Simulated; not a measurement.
Structures of Al$_{5}$W: which is lowest?

Plane-wave DFT with scalar-relativistic PAW potentials, cutoff 420 eV, Γ-centred meshes chosen by cell and gap, Gaussian smearing with energies taken to zero width. Every cell was relaxed (cell and atoms) in a run of its own, within the symmetry of its start. Functional: PBE.

Relaxed structures (starts from databases or built by putting these elements on another compound's sites):
A. F-43m, 6 atoms in the computed cell, a = 7.183 Å; sites (symmetry × multiplicity) Al -43m × 4 + .3m × 16, W -43m × 4; start: built
B. P-62m, 6 atoms in the computed cell, a = 4.815 Å, c = 4.683 Å; sites (symmetry × multiplicity) Al -6.. × 2 + m2m × 3, W -62m × 1; start: built
C. P6_322, 12 atoms in the computed cell, a = 4.911 Å, c = 8.882 Å; sites (symmetry × multiplicity) Al .2. × 6 + 3.2 × 2 + 3.2 × 2, W 3.2 × 2; start: database

**Question.** Rank them by energy. Could pressure change the order?

**Answer.**
| structure | group | E − E(lowest) (meV/atom) | V (Å³/atom) | gap on mesh (eV) |
| --- | --- | --- | --- | --- |
| C | P6_322 | 0.0 | 15.46 | 0.00 |
| B | P-62m | 123 | 15.67 | 0.00 |
| A | F-43m | 215 | 15.44 | 0.00 |

C is lowest, 123 meV/atom under B. The two lowest differ in volume by under 3 %, too little for a first-order estimate of what pressure does to that pair (other pairs aren't weighed here); with rigid cells even 3 % in favour of the higher one would need about 42 GPa. Other structures may lie lower than all of these, and vibrations aren't counted.

Spin-orbit coupling is left out, which matters for the bands of heavy elements.

Run times: 4 timed runs behind this (PBE cell relaxation; inputs of 6 to 12 atoms) took 27 s to 2.2 min of wall time each, on 1 to 2 threads of Intel Xeon 6975P-C (Granite Rapids) or Intel Xeon Platinum 8259CL (Skylake/Cascade Lake). Launch command of the longest: `dft run input.yaml --threads 1 --pin off --max-ram 2560MiB --backend cpu --events-out ev --progress --plain --runs-dir out`. The hosts were shared, so the times are rough. The program was a development build.
